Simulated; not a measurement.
# YSi (CrB type): a single-point run

Wanted: a converged single-point run for YSi (CrB type), and a check of what comes out. The structure is shown as the input types it.

Computed with an electronic-structure code (DFT PBE, scalar-relativistic, plane waves, PAW, unless a step's input says otherwise).

1 further run of the same task is left out (it didn't finish).

**What is known from experiment.**

The structural and Fermi-surface data come from a crystal pulled by the Czochralski method from a melt slightly rich in silicon [1]. The room-temperature cell edges, refined by the Rietveld method from X-ray diffraction of crushed crystal, are 4.260 Å (a), 10.530 Å (b) and 3.830 Å (c), with Y and Si both on 4c sites [1]. This is the standard setting of Cmcm, with b the long axis. Thermal expansion makes these lengths larger than those of a static lattice, on average by roughly 0.1–0.2 %; zero-point motion adds a smaller expansion.

De Haas–van Alphen oscillations in the magnetization at 2 K show a pocket, α, for fields along all three principal axes, with frequencies of 21 T along [100], 36 T along [010] and 34 T along [001] [1]. Two further frequencies, 61 T (β) and 295 T (γ), appear only for the field along [010], which the source takes as a sign of an anisotropic Fermi surface [1]. All these orbits are small: even γ encloses only about 1 % of the area (2π)²/ac. The calculated frequencies will therefore be sensitive to small shifts of the bands or the Fermi level, and to the choice between a room-temperature and a low-temperature cell.

Cyclotron masses were obtained by fitting the thermal damping of the oscillations with the Lifshitz–Kosevich expression. For α they are 0.069 ± 0.001 mₑ with the field along [100] and 0.096 ± 0.004 mₑ along [001]; along [010], β has 0.097 ± 0.002 mₑ and γ 0.162 ± 0.002 mₑ [1]. Electron–phonon coupling by itself raises such masses above the bare band masses, yet the source's calculated masses for α along [100] (0.082 mₑ) and for β (0.162 mₑ) are larger than the measured ones, so the differences between measurement and calculation can't be read simply as that coupling [1].

Sources

[1] "Fermi surface studies of a non-trivial topological compound YSi" (2021, arXiv:2102.04113)

This is context; the session makes no direct comparison.

## 1. Starting point

The structure is orthorhombic, space group Cmcm (No. 63). Conventional cell: a = 4.282 Å, b = 10.572 Å, c = 3.833 Å, α = 90.00°, β = 90.00°, γ = 90.00°. Around Y (site symmetry m2m) lie 7 Si at 2.95 to 3.13 Å. Si (site symmetry m2m) has 2 Si at 2.50 Å and 7 Y at 2.95 to 3.13 Å as nearest neighbours.

As a file:

```
CELL_PARAMETERS angstrom
2.14082 -5.28607 0.00000
2.14082 5.28607 0.00000
0.00000 0.00000 3.83314
ATOMIC_POSITIONS crystal
Y 0.85939 0.14061 0.25000
Y 0.14061 0.85939 0.75000
Si 0.57594 0.42406 0.25000
Si 0.42406 0.57594 0.75000
```

## 2. Running it

File input.yaml:

```yaml
crystal:
  lattice:
    - [2.1408192756, -5.2860695022, 0.0]
    - [2.1408192756, 5.2860695022, 0.0]
    - [0.0, 0.0, 3.8331401313]
  atoms:
    - { symbol: "Y", position: [0.859393591, 0.140606409, 0.25] }
    - { symbol: "Y", position: [0.140606409, 0.859393591, 0.75] }
    - { symbol: Si, position: [0.5759420403, 0.4240579597, 0.25] }
    - { symbol: Si, position: [0.4240579597, 0.5759420403, 0.75] }
basis:
  ecutwfc: 420
  ecutrho_ratio: 4
kpoints:
  mp_grid: { grid: [1, 1, 1] }
hamiltonian:
  xc: pbe
scf:
  occupations: { method: gaussian, width: 0.05 }
  max_iter: 100
output:
  forces: true
  stress: true
```

Started as:

```
dft run input.yaml --threads 2 --pin off --max-ram 2662MiB --backend cpu --events-out ev --progress --plain --runs-dir out
```

What happens when this is run?

This run ends as converged. It gives a largest force of 5.6 eV/Å, which is large; a structure far from rest gives such values too, whatever the setting.

Look at the input: kpoints.mp_grid.grid is [1, 1, 1]. The zone is sampled at a single point, which suits only large cells or molecules.

Run again and compare: set kpoints.mp_grid.grid to [10, 10, 8].

Cost: of two timed runs behind this (inputs of 4 atoms), the shorter needed 0.43 s of wall time and the longer 44 s, on 2 threads of Arm Neoverse V2. For example: PBE single point, 44 s. The hosts were shared, and the program was a development build.
